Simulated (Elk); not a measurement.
**AlCo (Pm-3m): loss function against momentum transfer**

```
CELL_PARAMETERS angstrom
2.81940 0.00000 0.00000
0.00000 2.81940 0.00000
0.00000 0.00000 2.81940
ATOMIC_POSITIONS crystal
Al 0.00000 0.00000 0.00000
Co 0.50000 0.50000 0.50000
```

Computed, not measured; unless marked otherwise by LDA, all-electron APW+lo in Elk 11.2.3 with local patches, scalar-relativistic. k mesh 8×8×8, line width of 0.136 eV, RKmax 7.5. Cell and positions are as listed in the database, not relaxed. The structure is one entry of a database and needn't be the stable phase.

Random-phase approximation with local fields up to 2.2 bohr⁻¹ and an energy cutoff (emaxrf) of 41 eV, q along [100], window to 30 eV, curves smoothed by a further Gaussian of 0.3 eV.

Question: Where does the highest loss peak inside the window lie at each momentum transfer?

Answer: 

```json
{"q (Å⁻¹)": "0.279", "peak (eV)": "23.67", "height": "2.72"}
{"q (Å⁻¹)": "0.557", "peak (eV)": "23.56", "height": "2.38"}
{"q (Å⁻¹)": "0.836", "peak (eV)": "23.04", "height": "1.81"}
```

The highest peak can change from one feature to another as q grows.

Question: Tabulate −Im 1/ε(q, E).

Answer: 

```csv
E (eV),q = 0.28,q = 0.56,q = 0.84
0.8,0.017,0.018,0.016
1.4,0.028,0.022,0.021
2.0,0.055,0.040,0.027
2.6,0.090,0.058,0.037
3.2,0.095,0.059,0.048
3.8,0.102,0.087,0.072
4.4,0.112,0.096,0.089
5.0,0.112,0.120,0.096
5.6,0.096,0.126,0.111
6.2,0.086,0.107,0.115
6.8,0.093,0.098,0.107
7.4,0.105,0.100,0.095
8.0,0.123,0.104,0.113
8.6,0.137,0.110,0.116
9.2,0.148,0.126,0.129
9.8,0.165,0.138,0.139
10.4,0.180,0.162,0.158
11.0,0.216,0.193,0.180
11.6,0.220,0.220,0.186
12.2,0.251,0.267,0.216
12.8,0.313,0.267,0.245
13.4,0.395,0.310,0.317
14.0,0.454,0.429,0.370
14.6,0.494,0.517,0.484
15.2,0.648,0.673,0.617
15.8,0.753,0.687,0.658
16.4,1.017,0.878,0.762
17.0,1.016,0.928,0.868
17.6,1.227,1.265,1.169
18.2,1.393,1.322,1.173
18.8,1.536,1.367,1.210
19.4,1.845,1.697,1.415
20.0,2.063,1.911,1.603
20.6,1.868,1.698,1.535
21.2,1.998,1.776,1.452
21.8,2.038,1.825,1.478
22.4,2.037,1.858,1.605
23.0,2.339,2.140,1.814
23.6,2.723,2.385,1.717
24.2,2.133,1.956,1.654
24.8,1.411,1.591,1.697
25.4,1.191,1.193,1.361
26.0,1.162,1.103,1.215
26.6,1.240,1.182,1.205
27.2,1.153,1.192,1.216
27.8,0.984,1.032,1.064
28.4,0.855,0.921,0.947
29.0,0.699,0.801,0.820
29.6,0.689,0.736,0.808
```

Known limits: coarse k mesh; this read-out of Elk was held against a second program or published values on a few crystals only; spectra summed at the mesh points alone; local fields cut at few waves; the k mesh is coarse, so small wiggles aren't features, and a higher peak can lie above the window.

Timing: 3 timed runs behind this (inputs of 2 atoms) took 66 to 67 s of wall time each, on one thread of Arm Neoverse V1. Launch command: `OMP_NUM_THREADS=1 elk`. The hosts were shared with other jobs, which can slow a run.
